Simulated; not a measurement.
# SnO2 (R-3m): settings compared

One crystal, SnO2, is run at these levels: LDA, r2SCAN; tasks: phonons, band structure.

Program: an electronic-structure code. These are calculated values, not measurements. Logs are shortened: lines on timing, memory, paths and dates and some standing lists are left out, and cuts for length are marked.

## Step 1: The crystal as given

The structure is trigonal, space group R-3m (No. 166). The conventional cell has a = 3.234 Å, b = 3.234 Å, c = 14.402 Å, α = 90.00°, β = 90.00°, γ = 120.00°. Sn (site symmetry -3m) has 6 O at 2.13 Å as nearest neighbours. Around O (site symmetry 3m) lie 3 Sn at 2.13 Å.

Measurements of this composition are mostly on another form, of space group No. 136.

## Step 2: Phonons, LDA

input.yaml reads:

```yaml
crystal:
  lattice:
    - [1.6170930752, 0.9336291223, 4.800592584]
    - [-1.6170930752, 0.9336291223, 4.800592584]
    - [0.0, -1.8672582446, 4.800592584]
  atoms:
    - { symbol: Sn, position: [0.5, 0.5, 0.5] }
    - { symbol: O, position: [0.76283, 0.76283, 0.76283] }
    - { symbol: O, position: [0.23717, 0.23717, 0.23717] }
hamiltonian:
  xc: lda
  pseudopotentials: { kind: paw }
kpoints:
  mp_grid: { grid: [7, 7, 7] }
scf:
  occupations: { method: fixed }
phonons:
  method: dfpt
  dielectric: true
  rigid_motions: translations
```

Potentials or basis: built-in PAW.

Run with:

```bash
> dft run input.yaml --threads 2 --pin off --max-ram 5632MiB --backend cpu --events-out ev --progress --plain --runs-dir out
```

The program printed:

```text
Warning: RAYON_NUM_THREADS=2 ignored (pool sized by the plan → 2); use --threads N
Engine: dft, x86_64-unknown-linux-gnu
Pseudopotentials: kind: paw
Pseudopotential: Sn, paw, valence charge 14, recommended cutoff 420 eV (normal), Sn.paw
Pseudopotential: O, paw, valence charge 6, recommended cutoff 420 eV (normal), O.paw
Functional definition: SPW92
  exchange = slater_x
  correlation = pw_c
Crystal: 3 atoms, lattice volume = 43.487 Å³
Basis set: ecut = 420 eV, 863 PW (Γ), exchange–correlation on 72×72×72 points (8 copies of the dense FFT grid, shifted against one another)
Bands: 17, of which v1, the nominal top of the filled ones, is band 13 counted from 1 (12 counted from 0)
Symmetry: 12 space group operations
k-points: 100 of 343 (irreducible under 2 space group operations, time reversal used)
Non-local potential: Sn, projectors of the file, l = 0: 2, l = 1: 2, l = 2: 2, l = 3: 2
Non-local potential: O, projectors of the file, l = 0: 2, l = 1: 2, l = 2: 1
PAW form: soft (Blöchl's): semilocal exchange-correlation on the pseudo side does not see the compensation charge
PAW frozen core: Sn, regenerated for the run's functional, and the local potential with it (the file was generated under x = pbe(κ = 0.804, μ = 0.2195149727645171), c = pbe(β = 0.06672455060314922))
PAW frozen core: O, regenerated for the run's functional, and the local potential with it (the file was generated under x = pbe(κ = 0.804, μ = 0.2195149727645171), c = pbe(β = 0.06672455060314922))
PAW one-centre angular grid: Sn, 590 points (default); XC on 64 Gauss nodes
PAW one-centre angular grid: O, 110 points (default); XC on 64 Gauss nodes
Initial density: superposition of atomic densities (neutral atoms: chi_scale 0, normalization atom), corrected by the library's trained network
Initial wavefunctions: pseudopotential atomic-orbital guess
Functional: x = slater, c = lda
SCF iter   1: F=—  HF=-6989.508034 eV  |F-HF|=—  |Δ(HF+E_count)|=         —  Δρ=1.70e-2  dr2=1.11e-1  ethr=1.77e-3  ⟨swp⟩=5.0  Hψ=7505  notcnv=0  defer=199
preconditioner: auto → none  [insulator: Δε(μ)=1.620 eV  Ē_g=19.308 eV  n_scr=14 (ndim 8)  ℏωp=28.7 eV  f_vac=0.166  ε∞_Penn≈3.2]
SCF iter   2: F=—  HF=-6989.485048 eV  |F-HF|=—  |Δ(HF+E_count)|=   2.30e-2  Δρ=1.04e-2  dr2=3.13e-2  ethr=4.27e-4  ⟨swp⟩=2.0  Hψ=3380  notcnv=0  defer=198
SCF iter   3: F=—  HF=-6989.475640 eV  |F-HF|=—  |Δ(HF+E_count)|=   9.41e-3  Δρ=1.96e-3  dr2=9.14e-4  ethr=1.20e-4  ⟨swp⟩=2.0  Hψ=2527  notcnv=0  defer=200
SCF iter   4: F=—  HF=-6989.475311 eV  |F-HF|=—  |Δ(HF+E_count)|=   3.29e-4  Δρ=4.55e-4  dr2=3.64e-5  ethr=3.51e-6  ⟨swp⟩=2.9  Hψ=3072  notcnv=0  defer=199
SCF iter   5: F=—  HF=-6989.475296 eV  |F-HF|=—  |Δ(HF+E_count)|=   1.44e-5  Δρ=3.10e-5  dr2=2.35e-7  ethr=1.40e-7  ⟨swp⟩=2.2  Hψ=2507  notcnv=0  defer=16
SCF iter   6: F=—  HF=-6989.475297 eV  |F-HF|=—  |Δ(HF+E_count)|=   9.58e-7  Δρ=1.08e-5  dr2=1.75e-8  ethr=9.05e-10  ⟨swp⟩=2.0  Hψ=2302  notcnv=0  defer=9
SCF iter   7: F=—  HF=-6989.475297 eV  |F-HF|=—  |Δ(HF+E_count)|=   6.12e-9  Δρ=1.25e-6  dr2=4.31e-10  ethr=6.72e-11  ⟨swp⟩=2.5  Hψ=2544  notcnv=0  defer=9
SCF iter   8: F=-6989.475297 eV  HF=-6989.475297 eV  |F-HF|=0.00e0  |Δ(HF+E_count)|=  7.19e-11  Δρ=1.20e-7  dr2=2.27e-12  ethr=1.00e-12  ⟨swp⟩=8.3  Hψ=10288  notcnv=0
SCF 1 converged in 8 iterations: F = -6989.475297 eV  dr2 = 2.27e-12
NSCF: frozen V_eff on 10 k-points
DFPT response loops at Γ: preconditioner auto → none (the input reference at scf.mixing.eps_inf says where Resta's filter doesn't serve); β = 0.50; Broyden in place of MSR1
── the response to a field inside a basis, on 8×8×8 k-points: an SCF that follows is theirs, and a resumed run solves both again ──
Bands: 14, of which v1, the nominal top of the filled ones, is band 13 counted from 1 (12 counted from 0)
k-points: 60 of 512
Initial density: handed on by an earlier stage of this run
Initial wavefunctions: pseudopotential atomic-orbital guess (no wavefunctions were taken with the density)
Eigensolver: Dense (60 Hₖ)
SCF iter   1: F=—  HF=-6989.485442 eV  |F-HF|=—  |Δ(HF+E_count)|=         —  Δρ=8.77e-4  dr2=4.77e-5  ethr=1.00e-1
preconditioner: auto → none  [insulator: Δε(μ)=1.849 eV  Ē_g=15.878 eV  n_scr=14 (ndim 8)  ℏωp=28.7 eV  f_vac=0.155  ε∞_Penn≈4.3]
SCF iter   2: F=—  HF=-6989.485434 eV  |F-HF|=—  |Δ(HF+E_count)|=   7.66e-6  Δρ=3.99e-4  dr2=1.72e-5  ethr=1.83e-7
SCF iter   3: F=—  HF=-6989.485434 eV  |F-HF|=—  |Δ(HF+E_count)|=   1.95e-7  Δρ=1.94e-4  dr2=4.99e-6  ethr=6.60e-8
SCF iter   4: F=-6989.485433 eV  HF=-6989.485433 eV  |F-HF|=9.54e-9  |Δ(HF+E_count)|=   1.07e-6  Δρ=1.74e-5  dr2=4.41e-8  ethr=1.92e-8
SCF 1 converged in 4 iterations: F = -6989.485433 eV  dr2 = 4.41e-8
DFPT response loops at Γ: mixed as the last ones told, above
WARN: field response: ε∞ stands inside a basis, on 8×8×8 points; the force constants stand on the 7×7×7 k-mesh, whose period is 12.56 times the interband length at k = (0.0000, 0.0000, 0.0000), direct gap 1.892 eV, under 14: take them and everything formed from them as unconverged, and compare with a denser kpoints.mp_grid
SCF converged after 8 iterations
Free energy (F): -6989.475297 eV
Harris-Foulkes:  -6989.475297 eV  (|F-HF|=0.00e0)
Internal energy: -6989.475297 eV  (E = F + TS)
E sigma→0 (E₀):  -6989.475297 eV
Fermi energy:    5.701653 eV
--- Per-component energies (eV) ---
  E_band       = -141.052701
  E_kinetic    = 535.378394
  E_local      = -1983.110371  (includes V_loc(G=0)·N_el)
  E_nonlocal   = 74.338905
  E_hartree    = 978.318090
  E_xc         = -520.230439
  E_vxc        = -281.079526  (∫ρ·V_xc dr)
  E_paw        = -4298.295312  (= ΣΔE_a)
  E_vpaw       = -443.221191  (= ΣTr[D̂ρ^β])
  E_aug_tail   = 0.004890  (compensation charges beyond the density's cutoff)
  E_ewald      = -1776.498197
  E_core_change = 0.618741  (= ΣΔE_core)
  E_smearing   = -0.000000  (= −TS)
  E_closure    = 0.000000  (closes the sum)
  Σ components = -6989.475297   (vs F -6989.475297, Δ=0.00e0)
--- Band table (eV; the first three rows and the last of 100) ---
  k-point 0: bands = ["-14.1678", "-13.9943", "-13.9943", "-13.7907", "-13.7907", "-12.0125", "-10.1143", "1.7825", "4.4187", "4.4187", "4.8115", "4.8115", "5.5851", "7.4776", "11.2130", "16.4689", "16.4689"]
  k-point 1: bands = ["-14.1656", "-14.0645", "-13.9527", "-13.8276", "-13.7918", "-11.8578", "-9.8454", "1.5026", "3.4822", "3.9653", "4.3225", "4.9800", "5.6576", "8.5921", "11.9597", "15.0251", "16.8796"]
  k-point 2: bands = ["-14.4761", "-13.9394", "-13.8920", "-13.8451", "-13.7591", "-11.3887", "-9.3463", "0.4535", "2.4199", "3.2684", "3.9049", "5.0790", "5.5206", "10.1624", "12.9667", "14.4243", "17.6513"]
  k-point 99: bands = ["-14.1672", "-14.0661", "-13.9524", "-13.8281", "-13.7916", "-11.7599", "-9.9774", "1.5753", "3.5223", "3.9080", "4.4251", "5.0345", "5.0853", "9.3850", "11.7895", "15.7400", "17.0183"]
--- Phonons (Γ-DFPT): 4 representative perturbations + reference, on 100 of 343 k-points (Σ response iterations 12) ---
  k mesh reduced under 2 symmetry operations, with k and −k counted as one. Each operation leaves every solved perturbation unchanged. A smaller set is not considered because the run solves the response to a homogeneous field
  ASR residual: 8.023e-5 → 0.000e0 eV/Å²; symmetrization residual: 6.224e-6 eV/Å²
  ASR residual per site (eV/Å²): 8.02e-5 1.34e-5 1.34e-5
  Γ frequencies (cm⁻¹): 0.00 0.00 0.00 356.19 356.19 411.77 411.77 447.64 464.41
  ε∞ (high-frequency dielectric tensor):
        4.620852    -0.000000     0.000000
        0.000000     4.620852     0.000000
        0.000000     0.000000     2.874425
  ε⁰ (static dielectric tensor: ions relaxed, cell fixed):
       11.853544    -0.000000     0.000000
       -0.000000    11.853544     0.000000
        0.000000     0.000000     3.721298
  ε⁰ − ε∞ (ionic part):
        7.232692    -0.000000     0.000000
       -0.000000     7.232692     0.000000
        0.000000     0.000000     0.846873
  softest optical mode at Γ: 356.19 cm⁻¹; the repairs (sum rule, projections) moved no ω² at Γ by more than (1.09 cm⁻¹)²
  Born effective charges Z* (e; rows j = field, columns β = displacement):
    site 0:
         4.52098   -0.00000    0.00000
        -0.00000    4.52098    0.00000
         0.00000    0.00000    1.94421
    site 1:
        -2.26049    0.00000   -0.00000
         0.00000   -2.26049   -0.00000
        -0.00000   -0.00000   -0.97211
    site 2:
        -2.26049   -0.00000   -0.00000
         0.00000   -2.26049   -0.00000
        -0.00000   -0.00000   -0.97211
  Z* charge neutrality: 1.625e-3 e pre-enforcement
  solved inside a basis spanned on kpoints, on 8×8×8 k-points, its susceptibility summed on 12×12×12: ε∞ is read to err by 1.3e-2, Z* by 2.6e-2 e (field_mesh: kpoints solves on kpoints); Z* is corrected for what the basis lacks
  optical modes at Γ without the LO–TO term, one row a degenerate level:
      ω (cm⁻¹)  modes    IR ((D/Å)²/amu)
        356.19      2            37.4183
        411.77      2             0.0000
        447.64      1             3.4600
        464.41      1             0.0000
  optical modes at Γ + LO–TO along q̂ = [1.0000, 0.0000, 0.0000]:
      ω (cm⁻¹)  modes    IR ((D/Å)²/amu)
        356.19      1            18.7092
        411.77      2             0.0000
        447.64      1             3.4600
        464.41      1             0.0000
        570.48      1            18.7092
  optical modes at Γ + LO–TO along q̂ = [0.0000, 1.0000, 0.0000]:
      ω (cm⁻¹)  modes    IR ((D/Å)²/amu)
        356.19      1            18.7092
        411.77      2             0.0000
        447.64      1             3.4600
        464.41      1             0.0000
        570.48      1            18.7092
  optical modes at Γ + LO–TO along q̂ = [0.0000, 0.0000, 1.0000]:
      ω (cm⁻¹)  modes    IR ((D/Å)²/amu)
        356.19      2            37.4183
        411.77      2             0.0000
        464.41      1             0.0000
        509.33      1             3.4600
```

Wall time 87 s (2 threads of Intel Xeon at 2.70GHz, shared host); peak memory 0.66 GiB.

What came out:

```yaml
Free_energy: -6989.4753 eV
Band_gap_on_the_k_mesh: 1.78 eV, indirect (least direct gap 1.89 eV)
Electronic_dielectric_tensor_diagonal: 4.62, 4.62, 2.87
Born_charges_mean_of_the_diagonal: Sn +3.66; O -1.83 e
Highest_phonon_frequency_at_Γ_LO-TO_splitting_left_out: 464 cm⁻¹
Static_dielectric_tensor_diagonal: 11.85, 11.85, 3.72
```

Levels at points of the mesh, in eV from the valence-band top:
```tsv
k point	band 11	band 12	band 13	band 14	band 15	band 16
(0.00, 0.00, 0.00)	-0.89	-0.89	-0.12	1.78	5.51	10.77
```

Phonon frequencies in cm⁻¹ (negative: imaginary):
```csv
q point,frequencies
"(0.000, 0.000, 0.000)",0 0 0 356 356 412 412 448 464
```

Electronic dielectric tensor:
```
4.62 0.00 0.00
0.00 4.62 0.00
0.00 0.00 2.87
```

Born effective charge tensors (e):
atom 1, Sn
```
4.52 0.00 0.00
0.00 4.52 0.00
0.00 0.00 1.94
```
atom 2, O
```
-2.26  0.00  0.00
 0.00 -2.26  0.00
 0.00  0.00 -0.97
```
atom 3, O
```
-2.26  0.00  0.00
 0.00 -2.26  0.00
 0.00  0.00 -0.97
```

Static dielectric tensor, electrons and zone-centre modes:
```
11.85  0.00  0.00
 0.00 11.85  0.00
 0.00  0.00  3.72
```

Caveat: odd divisions of the mesh miss points on the zone boundary, where band edges often lie, so the gap on the mesh can be too wide; spin-orbit coupling is left out, which moves the levels of the heavy elements; the PAW data sets come from PBE, with cores solved anew for the run's functional, which leaves a small shift of forces and pressure. A k mesh can miss the band edges.

(Continued in part 2 of 2.)
